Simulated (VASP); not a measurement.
# Energy difference of two geometries in VASP: time against k-point mesh

VASP 6.6.1. In each row only this setting changes. Both runs of a row used the same kind of processor and as many cores (1 or 4 or 8) on a shared host; rows can differ in both.

| Material | Functional | Atoms | k-point mesh, loosest | Irreducible k points | Time (s) | k-point mesh, tightest | Irreducible k points | Time (s) | Ratio |
|---|---|---|---|---|---|---|---|---|---|
| Na (Im-3m) | PBEsol | 1 | 4 × 4 × 4 | 8 | 3.1 | 20 × 20 × 20 | 256 | 22 | 7.1 |
| Au (Fm-3m) | AM05 | 1 | 5 × 5 × 5 | 10 | 6.0 | 22 × 22 × 22 | 328 | 26 | 4.3 |
| K (Im-3m) | PBEsol | 1 | 3 × 3 × 3 | 4 | 3.5 | 16 × 16 × 16 | 145 | 26 | 7.5 |
| AlN (Fm-3m) | PBE | 2 | 3 × 3 × 3 | 4 | 5.8 | 18 × 18 × 18 | 195 | 50 | 8.6 |
| TiAl (P4/mmm) | SCAN | 2 | 4 × 4 × 3 | 12 | 14 | 18 × 18 × 13 | 385 | ? | ? |
| BAs (F-43m) | AM05 | 2 | 3 × 3 × 3 | 8 | 12 | 16 × 16 × 16 | 621 | 91 | 7.4 |
| CdF₂ (Fm-3m) | RPBE | 3 | 3 × 3 × 3 | 4 | 13 | 14 × 14 × 14 | 104 | 145 | 11.3 |
| Nb₃Sn (Pm-3n) | AM05 | 8 | 2 × 2 × 2 | 4 | 16 | 10 × 10 × 10 | 56 | 172 | 10.7 |
| C (Fd-3m) | LAK | 2 | 4 × 4 × 4 | 8 | 22 | 21 × 21 × 21 | 286 | 201 | 9.4 |

About how long would the open run take?

It took 60 s, 4.4 times the time of the loosest run.

The tightest run takes 4.3 to 11.3 times as long as the loosest, 7.5 times in the median. These times include fixed costs, such as the start and steps that the setting doesn't touch.
